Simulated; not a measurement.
Before relaxation, 1 RuO4 a cell, donor, over a hollow O-O site (HfO$_{2}$, Fm-3m (No. 225), (1 1 0) face):

```xyz
29
Lattice="7.1741 0.0000 0.0000 0.0000 5.0729 0.0000 0.0000 0.0000 25.6606" Properties=species:S:1:pos:R:3 pbc="T T T"
Hf    1.7935    2.5364    8.0000
Hf    5.3806    2.5364    8.0000
O     3.5871    3.8047    8.0000
O     0.0000    3.8047    8.0000
O     3.5871    1.2682    8.0000
O     0.0000    1.2682    8.0000
Hf    3.5871    0.0000    9.7935
Hf    0.0000    0.0000    9.7935
O     5.3806    1.2682    9.7935
O     1.7935    1.2682    9.7935
O     5.3806    3.8047    9.7935
O     1.7935    3.8047    9.7935
Hf    5.3806    2.5364   11.7885
Hf    1.7935    2.5364   11.7885
O     0.0000    3.7931   11.6242
O     3.5871    3.7931   11.6242
O     0.0000    1.2798   11.6242
O     3.5871    1.2798   11.6242
Hf    0.0000    0.0000   13.2003
Hf    3.5871    0.0000   13.2003
O     1.7935    1.2210   13.4498
O     5.3806    1.2210   13.4498
O     1.7935    3.8518   13.4498
O     5.3806    3.8518   13.4498
Ru    3.5871    2.5364   16.3398
O     2.5378    1.3124   16.9098
O     3.5871    2.5364   14.6298
O     5.1718    2.2397   16.9098
O     3.0517    4.0572   16.9098
```

The calculation used an electronic-structure code, DFT PBE+D3(BJ), scalar-relativistic, plane waves, PAW. Settings: cutoff 420 eV, Γ-centred mesh 2×3×1 on the computed 29-atom cell, Gaussian smearing of 0.05 eV; no spin polarisation. A dipole correction removes the field between periodic images along c.

Atoms 1, 2, 3, 4, 5, 6, 7, 8, 9, 10, 11, 12 (counted from 1) are held. The cell is fixed. Force threshold 0.04 eV/Å.

```tsv
step	E − E_final (eV)	largest force (eV/Å)
1	1.840	0.913
2	1.615	0.367
3	1.519	0.308
4	1.449	0.301
5	1.382	0.453
6	1.305	0.675
7	1.215	0.682
8	1.114	0.578
9	1.025	0.478
10	1.013	0.932
11	0.929	0.403
12	0.879	0.107
13	0.843	0.092
14	0.817	0.107
15	0.796	0.106
16	0.779	0.169
17	0.767	0.174
18	0.759	0.147
19	0.754	0.132
20	0.752	0.137
21	0.748	0.171
22	0.744	0.119
23	0.738	0.192
24	0.732	0.393
25	0.716	0.427
26	0.694	0.309
27	0.677	0.319
28	0.644	0.343
29	0.610	0.337
30	0.573	0.311
```

(1) What is the final structure?

The end is the local minimum or symmetric point that this start leads to. The slab is only 5.4 Å thick, so the energy isn't converged with thickness.

Spin–orbit coupling is left out, which can shift energies with elements as heavy as these. Spin polarisation was left out, and a magnetic state may lie lower. An atom lies near a switch of its D3 coefficient C6 between reference coordination numbers, so the dispersion energy changes steeply there and can make or shift the minimum.

Answers

(1)
```xyz
29
Lattice="7.1741 0.0000 0.0000 0.0000 5.0729 0.0000 0.0000 0.0000 25.6606" Properties=species:S:1:pos:R:3 pbc="T T T"
Hf    1.7935    2.5364    8.0000
Hf    5.3806    2.5364    8.0000
O     3.5871    3.8047    8.0000
O     0.0000    3.8047    8.0000
O     3.5871    1.2682    8.0000
O     0.0000    1.2682    8.0000
Hf    3.5871    0.0000    9.7935
Hf    0.0000    0.0000    9.7935
O     5.3806    1.2682    9.7935
O     1.7935    1.2682    9.7935
O     5.3806    3.8047    9.7935
O     1.7935    3.8047    9.7935
Hf    5.3805    2.5420   11.7977
Hf    1.7936    2.5256   11.7769
O     0.0271    3.7398   11.5973
O     3.5601    3.7399   11.5970
O    -0.0380    1.2200   11.6095
O     3.6249    1.2201   11.6090
Hf    0.0549   -0.0172   13.2517
Hf    3.5338   -0.0169   13.2516
O     1.7935    1.2423   13.3828
O     5.3798    1.3148   13.5136
O     1.7937    3.8482   13.4373
O     5.3805    3.9203   13.3383
Ru    5.3807    1.0994   15.8959
O     5.3806    0.7732   17.5667
O     3.8717    0.3204   15.4091
O     6.8892    0.3199   15.4086
O     5.3825    2.7898   15.8217
```

The reference crystal is the fluorite-type form of HfO2, which isn't its usual structure.

Cost: 1 run of about 2.7 core-hours, on Intel Xeon Processor @ 2.50GHz (Skylake/Cascade Lake) (shared hosts).